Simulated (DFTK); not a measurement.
Crystal: ScF3.

```
CELL_PARAMETERS angstrom
4.01245 0.00000 0.00000
0.00000 4.01245 0.00000
0.00000 0.00000 4.01245
ATOMIC_POSITIONS crystal
Sc 0.00000 0.00000 0.00000
F 0.00000 0.00000 0.50000
F 0.00000 0.50000 0.00000
F 0.50000 0.00000 0.00000
```

Program: DFTK 0.8.2. Alike in all runs: task band structure; no spin polarisation; cell as given; smearing fermi-dirac 0.05 eV.

Task: Order these runs on this cell by their pressure, lowest first.
A. level PBEsol; potentials or basis PseudoDojo 0.4 stringent (PBEsol); k mesh 6 × 6 × 6; cutoff (eV) 1143
B. level LDA; potentials or basis dojo.nc.sr.lda.v0_4_1.standard.upf (LDA); k mesh 6 × 6 × 6; cutoff (eV) 1143
C. level TASK; potentials or basis SG15 1.2 (PBE); k mesh 4 × 4 × 4; cutoff (eV) 1225

Result: B (-3.2 GPa), A (0.3 GPa), C (11.3 GPa).

Caveats: the program warned that the kinetic-energy density falls under its von Weizsäcker bound, which can give unphysical results (some runs); the potentials were made for another functional, which shifts forces and pressure (some runs).

Runs at the PBE level aren't shown here.

Wall times with 4 atoms in the input: PBEsol band structure, 2.8 min; LDA band structure, 2.8 min; TASK band structure, 5.3 min. They ran on one thread of Intel Xeon 6975P-C (Granite Rapids). Launch command: `julia --threads=1 run.jl`. Each time covers all that its run computed. The hosts were shared with other jobs, which can slow a run.
